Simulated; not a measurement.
A run of the program is set up as follows.

File input.yaml:

```yaml
crystal:
  lattice:
    - [3.936092, 0.0, 0.0]
    - [0.0, 3.936092, 0.0]
    - [0.0, 0.0, 3.936092]
  atoms:
    - { symbol: La, position: [0.0, 0.0, 0.0] }
    - { symbol: Te, position: [0.5, 0.5, 0.5] }
hamiltonian:
  xc: r2scan
  pseudopotentials: { kind: paw }
kpoints:
  mp_grid: { grid: [7, 7, 7] }
scf:
  occupations: { method: fermi_dirac, width: 0.05 }
output:
  forces: true
  stress: true
  eigenvalues: true
  write_density: true
  write_potential: true
  elf: true
  volumetric_format: npy
relax:
  f_tol: 0.01
  max_steps: 40
  cell: { stress_tol: 0.05, p_target: 10.0 }
```

Potentials or basis: built-in PAW.

Launch:

```bash
$ dft run input.yaml --threads 2 --pin off --max-ram 5632MiB --backend cpu --events-out ev --progress --plain --runs-dir out
```

(1) What does it give for the space group after relaxing (to 0.05 Å)?

(2) Estimate the relaxed volume.

(3) What does it give for the band gap on the k mesh?

## Answers

(1) Pm-3m (No. 221).

(2) 27.07 Å³/atom.

(3) none (metal or under the smearing width).

Caveat: the magnetic or orbital state may not be the lowest; the PAW data sets come from PBE, with cores solved anew for the run's functional, which leaves a small shift of forces and pressure.

Timing: the r2SCAN cell relaxation behind this (2 atoms in its input) took 12 s of wall time on 2 threads of Arm Neoverse V1, with a peak memory of 0.41 GiB. The host was shared, and the program was a development build.
